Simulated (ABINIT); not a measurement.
The system is HgS.

```xyz
6
Lattice="4.1450 0.0000 0.0000 -2.0725 3.5897 0.0000 0.0000 0.0000 9.4960" Properties=species:S:1:pos:R:3 pbc="T T T"
Hg    0.5807    1.0058    0.0000
Hg   -1.4918    2.5838    3.1653
Hg    2.9836    0.0000    6.3307
S     1.0593    1.8347    4.7480
S    -1.0132    1.7550    7.9133
S     2.0265    0.0000    1.5827
```

Measurements of this composition are mostly on another form, of space group No. 152.

Base run:

| Item | Value |
| --- | --- |
| Program | ABINIT 10.8.3 (patched build) |
| Functional | LDA |
| Potentials or basis | JTH PAW LDA v2.0 |
| Cutoff | 544 eV |
| k mesh | 8 × 8 × 3 |
| Occupations | fermi-dirac, width 0.05 eV |
| Spin | no spin polarisation |

Its results: band gap on the k mesh 1.29 eV, indirect (least direct gap 1.31 eV); pressure -1.5 GPa; largest force 0.129 eV/Å.

**Question.** The run is repeated on the same cell with these changes: functional from LDA to PBE; potentials or basis from JTH PAW LDA v2.0 to JTH PAW PBE v2.0. What comes out?

**Answer.** Band gap on the k mesh 1.41 eV, indirect (least direct gap 1.44 eV); pressure 4.5 GPa; largest force 0.426 eV/Å.

Caveats: spin-orbit coupling is left out, which moves the levels of the heavy elements.

Wall time of the runs with 6 atoms in the input: LDA band structure, 4.9 min; PBE band structure, 4.9 min. They ran on one thread of AMD EPYC 9R45 (Zen 5). Launch command: `abinit run.abi > log 2>&1`. This isn't a like-for-like benchmark. The hosts were shared with other jobs.
